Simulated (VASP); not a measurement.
**TePd under changes of volume**

One of the cells (21.594 Å³/atom); the others are scaled copies at fixed shape and fractional positions:

```
Te Pd
1.0
     4.17960    0.00000    0.00000
    -2.08980    3.61964    0.00000
     0.00000    0.00000    5.70946
Te Pd
2 2
Cartesian
  2.0898 1.2065 4.2821
  0.0000 2.4131 1.4274
  0.0000 0.0000 2.8547
  0.0000 0.0000 0.0000
```

| Item | Value |
| --- | --- |
| Program | VASP 6.6.1 |
| Functional | PBEsol |
| Potentials or basis | VASP PAW PBE potentials, release 64 (Te, Pd) |
| Cutoff | 520 eV |
| k mesh | 7 × 7 × 5 |
| Occupations | fermi-dirac, width 0.05 eV |
| Spin | no spin polarisation |

```tsv
volume (Å³/atom)	energy over the lowest point (meV/atom)	pressure (GPa)
19.900	23.70	7.5
20.324	?	?
20.747	0.00	1.7
21.594	3.53	-2.9
22.018	13.58	-4.7
22.441	28.31	-6.4
```

What does the run at 20.324 Å³/atom give?

Energy over the lowest point 8.01 meV/atom; pressure 4.4 GPa.

Worked out: A Birch-Murnaghan fit of order 3 (a polynomial in V^(-2/3)) to the other rows has its minimum at 21.04 Å³/atom with B0 = V·E''(V) = 117 GPa and B' = 5.1 at fixed shape and positions, which overstates the stiffness. It gives 8.00 meV/atom at 20.324 Å³/atom, against the run's 8.01, and -dE/dV = 4.4 GPa, against 4.4.

Energies are extrapolated to zero smearing.

Caveats: the PAW data sets were made with another functional, which shifts forces and pressure a little.

Timing: 6 timed runs behind this (PBEsol equation of state; inputs of 4 atoms) took 45 to 55 s of wall time each (median 51 s), on one MPI rank of Intel Xeon Platinum 8259CL (Skylake/Cascade Lake). Launch command: `mpirun -np 1 vasp_std > vasp.out`. The hosts were shared, so the times are rough.
